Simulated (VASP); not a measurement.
Wanted: the native input for a VASP 6.6.1 run.

* Task: single point
* Functional: PBE
* Potentials or basis: VASP PAW PBE potentials, release 64 (Al, Au)
* Cutoff: 520 eV
* k mesh: 14 × 14 × 14
* Occupations: gaussian, width 0.15 eV
* Spin: no spin polarisation
* Dipole correction: no
* Further INCAR settings: ALGO = Fast; EDIFF = 1e-06; NBANDS = 14

The structure of AlAu lies in POSCAR:

```
AlAu
1.0
    3.2239420000      0.0000000000      0.0000000000
    0.0000000000      3.2239420000      0.0000000000
    0.0000000000      0.0000000000      3.2239420000
Al Au
1 1
Direct
    0.0000000000      0.0000000000      0.0000000000
    0.4224551806      0.5000000000      0.5000000000
```

The cell comes from a database or a generator and needn't be the stable form of this composition.

The cell isn't the ideal one: all Au atoms moved -0.250 Å, as atom 2 along Cartesian [1 0 0].

These files were run (other wordings do the same):

INCAR

```
PREC     = Accurate       # precision mode
ENCUT    = 520            # plane-wave cutoff, eV
EDIFF    = 1E-6           # SCF threshold, eV
ISMEAR   = 0              # smearing method
SIGMA    = 0.15           # smearing width, eV
LREAL    = F              # projectors in reciprocal space
LASPH    = T              # aspherical terms in the spheres
NELM     = 100            # most SCF steps
ALGO     = Fast           # electronic algorithm
ISIF     = 2              # what is computed and relaxed
LWAVE    = F              # write WAVECAR
LCHARG   = F              # write CHGCAR
GGA      = PE             # functional
NBANDS   = 14             # bands
```

KPOINTS

```
Automatic mesh
0
Gamma
  14 14 14
```

Potentials or basis: VASP PAW PBE potentials, release 64 (Al, Au).

Launch:

```console
$ cat potpaw_PBE.64/Al/POTCAR potpaw_PBE.64/Au/POTCAR > POTCAR
$ mpirun -np 1 vasp_std > vasp.out
```

Results of the run:

```
Pressure               : 1.6 GPa
Largest force          : 0.454 eV/Å
Band gap on the k mesh : none (metal or under the smearing width)
```

Wall time 43 s on 1 thread of Intel(R) Xeon(R) Platinum 8488C (Sapphire Rapids), on a shared host, peak memory 0.24 GiB.
